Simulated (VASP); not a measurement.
# TiH2 (I4/mmm) in VASP: notebook

The runs below take TiH2 through density of states, phonons, with PBE, PBE+D4.

All numbers are computed with VASP 6.6.1; they aren't measurements. Logs are shortened: lines on timing, memory, paths and dates and some standing lists are left out, and cuts for length are marked.

## (1) The crystal as given

Symmetry: I4/mmm, No. 139, tetragonal system. Conventional cell: a = 3.193 Å, b = 3.193 Å, c = 4.267 Å, α = 90.00°, β = 90.00°, γ = 90.00°. Ti (site symmetry 4/mmm) has 8 H at 1.92 Å as nearest neighbours. Around H (site symmetry -4m2) lie 4 Ti at 1.92 Å and 2 H at 2.13 Å.

## (2) Density of states, PBE (volume scaled by 1.25)

The input, POSCAR:

```
TiH2
1.0
   -1.7197774913      1.7197774913      2.2982432056
    1.7197774913     -1.7197774913      2.2982432056
    1.7197774913      1.7197774913     -2.2982432056
Ti H
1 2
Direct
    0.0000000000      0.0000000000      0.0000000000
    0.2500000000      0.7500000000      0.5000000000
    0.7500000000      0.2500000000      0.5000000000
```

The input, INCAR.step1:

```
SYSTEM = TiH2
ALGO = Normal
EDIFF = 1E-7
ENCUT = 520
GGA = PE
ISIF = 2
ISMEAR = 1
LASPH = .TRUE.
LCHARG = .TRUE.
LMAXMIX = 4
LREAL = .FALSE.
LWAVE = .FALSE.
NBANDS = 14
NELM = 60
PREC = Accurate
SIGMA = 0.05
```

The input, KPOINTS.step1:

```
k-points
0
G
  12 12 12
  0 0 0
```

The input, INCAR.step2:

```
SYSTEM = TiH2
ALGO = Normal
EDIFF = 1E-7
ENCUT = 520
GGA = PE
ICHARG = 11
ISIF = 2
ISMEAR = -5
LASPH = .TRUE.
LCHARG = .FALSE.
LMAXMIX = 4
LORBIT = 10
LREAL = .FALSE.
LWAVE = .FALSE.
NBANDS = 14
NEDOS = 2001
NELM = 60
PREC = Accurate
SIGMA = 0.05
```

The input, KPOINTS.step2:

```
k-points
0
G
  18 18 18
  0 0 0
```

Potentials or basis: VASP PAW PBE potentials, release 64 (Ti_sv, H).

Launch:

```sh
$ cat potpaw_PBE.64/Ti_sv/POTCAR potpaw_PBE.64/H/POTCAR > POTCAR
$ cp INCAR.step1 INCAR
$ cp KPOINTS.step1 KPOINTS
$ mpirun -np 1 vasp_std > vasp.out
$ cp INCAR.step2 INCAR
$ cp KPOINTS.step2 KPOINTS
$ mpirun -np 1 vasp_std > vasp.out
```

OUTCAR:

```text
SYSTEM = TiH2
   EDIFF = 1E-7
   ENCUT = 520
   GGA = PE
   ICHARG = 11
   ISIF = 2
   ISMEAR = -5
   LASPH = .TRUE.
   LORBIT = 10
   LREAL = .FALSE.
   NELM = 60
   PREC = Accurate

 ion  position               nearest neighbor table
   1  0.000  0.000  0.000-
   2  0.250  0.750  0.500-
   3  0.750  0.250  0.500-

  LATTYP: Found a body centered tetragonal cell.
 ALAT       =     3.4395549826
 C/A-ratio  =     1.3363607892

  Lattice vectors:

 A1 = (  -1.7197774913,   1.7197774913,   2.2982432056)
 A2 = (   1.7197774913,  -1.7197774913,   2.2982432056)
 A3 = (   1.7197774913,   1.7197774913,  -2.2982432056)

Analysis of symmetry for initial positions (statically):
=====================================================================
 Subroutine PRICEL returns:
 Original cell was already a primitive cell.

 Routine SETGRP: Setting up the symmetry group for a
 body centered tetragonal supercell.

 Subroutine GETGRP returns: Found 16 space group operations
 (whereof 16 operations were pure point group operations)
 out of a pool of 16 trial point group operations.

The static configuration has the point symmetry D_4h.

Analysis of symmetry for dynamics (positions and initial velocities):
=====================================================================
 Subroutine PRICEL returns:
 Original cell was already a primitive cell.

 Routine SETGRP: Setting up the symmetry group for a
 body centered tetragonal supercell.

 Subroutine GETGRP returns: Found 16 space group operations
 (whereof 16 operations were pure point group operations)
 out of a pool of 16 trial point group operations.

The dynamic configuration has the point symmetry D_4h.

 Subroutine INISYM returns: Found 16 space group operations
 (whereof 16 operations are pure point group operations),
 and found     1 'primitive' translations

----------------------------------------------------------------------------------------

                                     Primitive cell

  volume of cell :      27.1895

  direct lattice vectors                    reciprocal lattice vectors
    -1.719777491  1.719777491  2.298243206     0.000000000  0.290735286  0.217557480
     1.719777491 -1.719777491  2.298243206     0.290735286  0.000000000  0.217557480
     1.719777491  1.719777491 -2.298243206     0.290735286  0.290735286  0.000000000

  length of vectors
     3.346220416  3.346220416  3.346220416     0.363122931  0.363122931  0.411161784

  position of ions in fractional coordinates (direct lattice)
     0.000000000  0.000000000  0.000000000
     0.250000000  0.750000000  0.500000000
     0.750000000  0.250000000  0.500000000

  ion indices of the primitive-cell ions
   primitive index   ion index
                 1           1
                 2           2
                 3           3

----------------------------------------------------------------------------------------

 KPOINTS: k-points

Automatic generation of k-mesh.
 Grid dimensions read from file:
 generate k-points for:   18   18   18

 Generating k-lattice:

  Cartesian coordinates                     Fractional coordinates (reciprocal lattice)
     0.000000000  0.016151960  0.012086527     0.055555556 -0.000000000  0.000000000
     0.016151960  0.000000000  0.012086527    -0.000000000  0.055555556  0.000000000
     0.016151960  0.016151960  0.000000000     0.000000000  0.000000000  0.055555556

  Length of vectors
     0.020173496  0.020173496  0.022842321

  Shift w.r.t. Gamma in fractional coordinates (k-lattice)
     0.000000000  0.000000000  0.000000000

 TETIRR: Found   7414 inequivalent tetrahedra from    34992

 Subroutine IBZKPT returns following result:
 ===========================================

 Found    480 irreducible k-points:

 Following reciprocal coordinates:
            Coordinates               Weight
  0.000000  0.000000  0.000000      1.000000
  0.055556  0.000000 -0.000000      8.000000
  0.111111  0.000000 -0.000000      8.000000
  0.166667  0.000000 -0.000000      8.000000
  0.222222  0.000000 -0.000000      8.000000
  0.277778  0.000000 -0.000000      8.000000
[... 16 lines left out ...]
 -0.277778  0.055556  0.000000     16.000000
 -0.222222  0.055556  0.000000     16.000000
 [... further k-points ...]
   k-points           NKPTS =    480   k-points in BZ     NKDIM =    480   number of bands    NBANDS=     14
   number of dos      NEDOS =   2001   number of ions     NIONS =      3
   total plane-waves  NPLWV =  21952
   dimension x,y,z NGX =    28 NGY =   28 NGZ =   28
   dimension x,y,z NGXF=    56 NGYF=   56 NGZF=   56
   ions per type =               1   2
   NGX,Y,Z   is equivalent  to a cutoff of  13.91, 13.91, 13.91 a.u.
   NGXF,Y,Z  is equivalent  to a cutoff of  27.82, 27.82, 27.82 a.u.
 SYSTEM =  TiH2
   PREC   = accura    normal or accurate (medium, high low for compatibility)
   ISTART =      0    job   : 0-new  1-cont  2-samecut
   ICHARG =     11    charge: 1-file 2-atom 10-const
   ISPIN  =      1    spin polarized calculation?
   LNONCOLLINEAR =      F non collinear calculations
   LSORBIT =      F    spin-orbit coupling
   LASPH  =      T    aspherical Exc in radial PAW
   ENCUT  =  520.0 eV  38.22 Ry    6.18 a.u.   6.22  6.22  6.22*2*pi/ulx,y,z
   NELM   =     60;   NELMIN=  2; NELMDL=  0     # of ELM steps
   EDIFF  = 0.1E-06   stopping-criterion for ELM
   LREAL  =      F    real-space projection
   EDIFFG = 0.1E-05   stopping-criterion for IOM
   NSW    =      0    number of steps for IOM
   IBRION =     -1    ionic relax: 0-MD 1-quasi-New 2-CG
   NFREE  =      0    steps in history (QN), initial steepest desc. (CG)
   ISIF   =      2    stress and relaxation
   ISYM   =      2    0-nonsym 1-usesym 2-fastsym
   POTIM  = 0.5000    time-step for ionic-motion
   TEBEG  =    0.0;   TEEND  =   0.0 temperature during run
   PSTRESS=    0.0 pullay stress
   NELECT =      14.0000    total number of electrons
   NUPDOWN=      -1.0000    fix difference up-down
   EMIN   =  10.00;   EMAX   =-10.00  energy-range for DOS
   EFERMI =   0.00;   METHOD = LEGACY
   ISMEAR =    -5;   SIGMA  =   0.05  broadening in eV -4-tet -1-fermi 0-gaus
   EFERMI_NEDOS =   21; number of points for ismear=-14 and -15
   IALGO  =     38    algorithm
   IMIX   =      4    mixing-type and parameters
     AMIX     =   0.40;   BMIX     =  1.00
     AMIX_MAG =   1.60;   BMIX_MAG =  1.00
  volume/ion in A,a.u.               =       9.06        61.16
  Fermi-wavevector in a.u.,A,eV,Ry     =   1.312152  2.479607 23.425719  1.721742
  Thomas-Fermi vector in A             =   2.442564
   LORBIT       =     10    0 simple, 1 ext, 2 COOP (PROOUT), +10 PAW based schemes
   GGA     = PE    functional components
   LHFCALC =     F    Hartree Fock is set to
   AEXX    =    0.0000 exact exchange contribution
   IVDW    =     0    specifies the selected vdW correction
   LEPSILON=     F    determine dielectric tensor
   LRPA    =     F    only Hartree local field effects (RPA)
 non-spin polarized calculation
 Fermi weights with tetrahedron method with Bloechl corrections
  energy-cutoff  :      520.00
  volume of cell :       27.19
 maximum number of plane-waves:       756
 NGX is ok and might be reduce to    28

 number of electron      14.0000001 magnetization

 Free energy of the ion-electron system (eV)
  ---------------------------------------------------
  ext. energy  EPLUGINS =         0.00000000
  ---------------------------------------------------
  free energy    TOTEN  =       -15.64842490 eV

  energy without entropy =      -15.64842490  energy(sigma->0) =      -15.64842490

 E-fermi :   5.6904     XC(G=0): -10.5262

 val. band max:        5.7144327924   @ k =  -0.1111  -0.2778   0.1111
 cond. band min:       5.6527336209   @ k =  -0.1111  -0.3889   0.1111
 fundamental gap:     -0.0616991715
 Fermi energy:         5.6903868640

 k-point     1 :       0.0000    0.0000    0.0000
  band No.  band energies     occupation
      1     -51.9258      2.00000
      2     -28.0827      2.00000
      3     -28.0827      2.00000
      4     -28.0687      2.00000
      5      -3.6375      2.00000
      6       5.4152      2.00000
      7       5.4152      2.00000
      8       5.6407      2.00000
      9       5.9295      0.00000
     10       6.5866      0.00000
     11       6.8913      0.00000
     12      17.9675      0.00000
     13      19.5919      0.00000
     14      19.5919      0.00000

 k-point     2 :       0.0556    0.0000   -0.0000
  band No.  band energies     occupation
      1     -51.9252      2.00000
      2     -28.0864      2.00000
      3     -28.0835      2.00000
      4     -28.0706      2.00000
      5      -3.5758      2.00000
      6       4.8511      2.00000
      7       5.4380      2.00000
      8       5.5865      2.07348
      9       6.5768      0.00000
     10       6.6033      0.00000
     11       6.8756      0.00000
     12      17.4598      0.00000
     13      19.3859      0.00000
     14      19.5270      0.00000
[... 343 lines left out ...]
      1     -51.9150      2.00000
      2     -28.1678      2.00000
      3     -28.0987      2.00000
      4     -28.0843      2.00000
      5      -2.3662      2.00000
      6       2.3630      2.00000
      7       5.6049      2.02195
      8       5.8556      0.00000
      9       6.5993      0.00000
     10       6.9213      0.00000
     11       9.2955      0.00000
     12      13.7627      0.00000
     13      15.9844      0.00000
     14      17.6782      0.00000

 k-point    24 :      -0.2222    0.0556    0.0000
  band No.  band energies     occupation
      1     -51.9184      2.00000
      2     -28.1400      2.00000
      3     -28.0936      2.00000
      4     -28.0809      2.00000
      5      -2.8068      2.00000
      6       2.9159      2.00000
      7       5.6242      2.06098
      8       5.8226      0.00000
      9       6.4800      0.00000
     10       6.8611      0.00000
     11       8.7769      0.00000
     12      14.7066      0.00000
     13      16.6824      0.00000
     14      18.0328      0.00000

 [... further k-points ...]

------------------------ aborting loop because EDIFF is reached ----------------------------------------

  FORCE on cell =-STRESS in cart. coord.  units (eV):
  Direction    XX          YY          ZZ          XY          YZ          ZX
  --------------------------------------------------------------------------------------
  -------------------------------------------------------------------------------------
  Total       -3.5645539     -3.5645539     -3.4068388      0.0000000      0.0000000      0.0000000
  in kB     -210.0464148   -210.0464148   -200.7528294      0.0000000      0.0000000      0.0000000
  external PRESSURE =    -206.9485530 kB  Pullay stress =       0.0000000 kB

 VOLUME and BASIS-vectors are now :
 -----------------------------------------------------------------------------
  energy-cutoff  :      520.00
  volume of cell :       27.19
      direct lattice vectors                 reciprocal lattice vectors
    -1.719777491  1.719777491  2.298243206     0.000000000  0.290735286  0.217557480
     1.719777491 -1.719777491  2.298243206     0.290735286  0.000000000  0.217557480
     1.719777491  1.719777491 -2.298243206     0.290735286  0.290735286  0.000000000

 POSITION                                       TOTAL-FORCE (eV/Angst)
 -----------------------------------------------------------------------------------
      0.00000      0.00000      0.00000         0.000000      0.000000     -0.000000
      1.71978      0.00000      1.14912        -0.000000     -0.000000      0.000000
      0.00000      1.71978      1.14912        -0.000000      0.000000      0.000000
 -----------------------------------------------------------------------------------
    total drift:                                0.000000     -0.000000     -0.000000

  FREE ENERGIE OF THE ION-ELECTRON SYSTEM (eV)
  ---------------------------------------------------
  free  energy   TOTEN  =       -15.6484248973 eV

  energy  without entropy=      -15.6484248973  energy(sigma->0) =      -15.64842490

 total charge

# of ion       s       p       d       tot
------------------------------------------
    1        2.125   6.091   1.849  10.065
    2        0.532   0.012   0.000   0.544
    3        0.532   0.012   0.000   0.544
--------------------------------------------------
tot          3.189   6.114   1.849  11.152
```

Run time: 1.8 min. Hardware: 1 thread of Intel Xeon 6975P-C (Granite Rapids), shared host; peak memory 0.3 GiB.

Results:

```
Valence electrons inside the program's atomic spheres : Ti 10.06; H 0.54
```

States per cell in windows of 0.5 eV (zero at the Fermi level; states under -8 eV left out):
```
from (eV)  total  Ti1_d  H2_s  H3_s  Ti1_s  Ti1_p  H2_p
     -8.0   0.15   0.00  0.02  0.02   0.02   0.00  0.00
     -7.5   0.18   0.00  0.02  0.02   0.02   0.01  0.00
     -7.0   0.26   0.01  0.03  0.03   0.02   0.01  0.00
     -6.5   0.39   0.03  0.05  0.05   0.02   0.02  0.00
     -6.0   0.39   0.04  0.05  0.05   0.02   0.02  0.00
     -5.5   0.47   0.07  0.07  0.07   0.01   0.03  0.00
     -5.0   1.15   0.20  0.16  0.16   0.00   0.06  0.00
     -4.5   0.37   0.09  0.05  0.05   0.00   0.01  0.00
     -4.0   0.20   0.06  0.03  0.03   0.00   0.00  0.00
     -3.5   0.11   0.04  0.01  0.01   0.00   0.00  0.00
     -3.0   0.06   0.02  0.01  0.01   0.00   0.00  0.00
     -2.5   0.07   0.03  0.00  0.00   0.00   0.00  0.00
     -2.0   0.27   0.13  0.00  0.00   0.00   0.00  0.00
     -1.5   0.50   0.28  0.00  0.00   0.00   0.01  0.00
     -1.0   0.48   0.30  0.00  0.00   0.00   0.01  0.00
     -0.5   0.73   0.53  0.00  0.00   0.00   0.00  0.00
      0.0   1.00   0.79  0.00  0.00   0.00   0.00  0.00
      0.5   1.37   1.12  0.00  0.00   0.00   0.01  0.00
      1.0   1.50   1.31  0.00  0.00   0.00   0.01  0.00
      1.5   1.53   1.37  0.00  0.00   0.00   0.01  0.00
      2.0   0.58   0.47  0.01  0.01   0.01   0.01  0.00
      2.5   0.14   0.10  0.01  0.01   0.00   0.00  0.00
      3.0   0.66   0.45  0.02  0.02   0.03   0.01  0.00
      3.5   0.73   0.48  0.04  0.04   0.02   0.02  0.00
      4.0   0.36   0.22  0.03  0.03   0.01   0.01  0.00
      4.5   0.21   0.09  0.01  0.01   0.03   0.01  0.00
      5.0   0.35   0.11  0.01  0.01   0.07   0.01  0.00
      5.5   0.30   0.07  0.01  0.01   0.06   0.01  0.00
      6.0   0.43   0.11  0.01  0.01   0.05   0.03  0.00
      6.5   0.74   0.16  0.03  0.03   0.04   0.06  0.01
      7.0   0.64   0.13  0.03  0.03   0.04   0.05  0.01
      7.5   0.56   0.09  0.03  0.03   0.04   0.04  0.01
```

Caveat: tetrahedron occupations give inexact forces and stress in metals.

## (3) Phonons, PBE+D4

The input, INCAR:

```
ALGO = Normal
EDIFF = 1E-8
ENCUT = 520
GGA = PE
IBRION = 6
ISIF = 2
ISMEAR = -1
IVDW = 13
LASPH = T
LCHARG = F
LREAL = F
LWAVE = F
NELM = 100
NFREE = 2
NSW = 1
POTIM = 0.015
PREC = Accurate
SIGMA = 0.15
```

The input, KPOINTS:

```
k-points
0
Gamma
  7 7 7
```

The input, POSCAR:

```
TiH2
1.0
   -1.5965000000      1.5965000000      2.1335000000
    1.5965000000     -1.5965000000      2.1335000000
    1.5965000000      1.5965000000     -2.1335000000
Ti H
1 2
Direct
    0.0000000000      0.0000000000      0.0000000000
    0.2500000000      0.7500000000      0.5000000000
    0.7500000000      0.2500000000      0.5000000000
```

Potentials or basis: VASP PAW PBE potentials, release 64 (Ti_sv, H).

Launch:

```sh
$ cat potpaw_PBE.64/Ti_sv/POTCAR potpaw_PBE.64/H/POTCAR > POTCAR
$ mpirun -np 1 vasp_std > vasp.out
```

OUTCAR:

```text
EDIFF = 1E-8
   ENCUT = 520
   GGA = PE
   IBRION = 6
   ISIF = 2
   ISMEAR = -1
   IVDW = 13
   LASPH = T
   LREAL = F
   NELM = 100
   NFREE = 2
   NSW = 1
   POTIM = 0.015
   PREC = Accurate

 ion  position               nearest neighbor table
   1  0.000  0.000  0.000-
   2  0.250  0.750  0.500-
   3  0.750  0.250  0.500-

  LATTYP: Found a body centered tetragonal cell.
 ALAT       =     3.1930000000
[... 913 lines left out ...]
  y     0.00000     0.00000     0.00000     0.00000     0.00000     0.00000
  z     0.00000     0.00000     0.00000     0.00000     0.00000     0.00000

 INTERNAL STRAIN TENSOR FOR ION    3 for displacements in x,y,z  (eV/Angst):
          X           Y           Z          XY          YZ          ZX
  --------------------------------------------------------------------------------
  x     0.00000     0.00000     0.00000     0.00000     0.00000     3.53003
  y     0.00000    -0.00000     0.00000     0.00000    -3.53003     0.00000
  z     3.45422    -3.45422     0.00000     0.00000     0.00000     0.00000

 Eigenvectors and eigenvalues of the dynamical matrix
 ----------------------------------------------------

   1 f  =   39.319744 THz   247.053238 2PiTHz 1311.565486 cm-1   162.613322 meV
             X         Y         Z           dx          dy          dz
      0.000000  0.000000  0.000000     0.000000    0.000000   -0.000000
      1.596500 -0.000000  1.066750     0.000000    0.000000   -0.707107
     -0.000000  1.596500  1.066750    -0.000000   -0.000000    0.707107
[... 43 lines left out ...]
   9 f/i=    0.009257 THz     0.058164 2PiTHz    0.308782 cm-1     0.038284 meV
             X         Y         Z           dx          dy          dz
      0.000000  0.000000  0.000000    -0.939637   -0.277254   -0.000000
      1.596500 -0.000000  1.066750    -0.136001   -0.040129   -0.000000
     -0.000000  1.596500  1.066750    -0.136001   -0.040129   -0.000000

 ELASTIC MODULI CONTR FROM IONIC RELAXATION (kBar)
 Direction    XX          YY          ZZ          XY          YZ          ZX
 --------------------------------------------------------------------------------
 XX        -277.8632    277.8632      0.0000      0.0000     -0.0000      0.0000
 YY         277.8632   -277.8632      0.0000      0.0000      0.0000     -0.0000
 ZZ           0.0000      0.0000      0.0000      0.0000      0.0000      0.0000
 XY           0.0000      0.0000      0.0000      0.0000      0.0000      0.0000
 YZ          -0.0000      0.0000      0.0000      0.0000   -317.6879      0.0000
 ZX           0.0000     -0.0000      0.0000      0.0000      0.0000   -317.6878
 --------------------------------------------------------------------------------
```

OSZICAR:

```text
N       E                     dE             d eps       ncg     rms          rms(c)
DAV:   1     0.930669368136E+02    0.93067E+02   -0.75676E+03   880   0.146E+03
[... 84 lines left out ...]
       N       E                     dE             d eps       ncg     rms          rms(c)
DAV:   1    -0.161275146357E+02   -0.35923E-03   -0.24993E-01  1447   0.302E+00    0.163E-01
DAV:   2    -0.161272875621E+02    0.22707E-03   -0.16762E-03  1615   0.436E-01    0.985E-02
DAV:   3    -0.161271565546E+02    0.13101E-03   -0.31348E-04  1486   0.156E-01    0.132E-02
DAV:   4    -0.161271554030E+02    0.11516E-05   -0.11306E-05  1530   0.636E-02    0.404E-03
DAV:   5    -0.161271553945E+02    0.84478E-08   -0.44279E-07  1811   0.104E-02    0.119E-03
DAV:   6    -0.161271553946E+02   -0.46157E-10   -0.40884E-08  1527   0.334E-03
   9 F= -.16646313E+02 E0= -.16596406E+02  d E =-.998135E-01
```

It took 45 s on 1 thread of Intel Xeon 6975P-C (Granite Rapids), shared host; peak memory 0.18 GiB.

Results:

* Highest phonon frequency at Γ, LO-TO splitting left out: 1312 cm⁻¹
* Dispersion energy per atom: -0.173 eV

Phonon frequencies in cm⁻¹ (negative: imaginary):
| q point | frequencies |
| --- | --- |
| (0.000, 0.000, 0.000) | 0 0 0 1036 1036 1078 1254 1254 1312 |

Caveat: the k mesh is coarse (spacing up to 0.40 Å⁻¹), so the values aren't converged; the atoms weren't relaxed first, which shifts response properties.
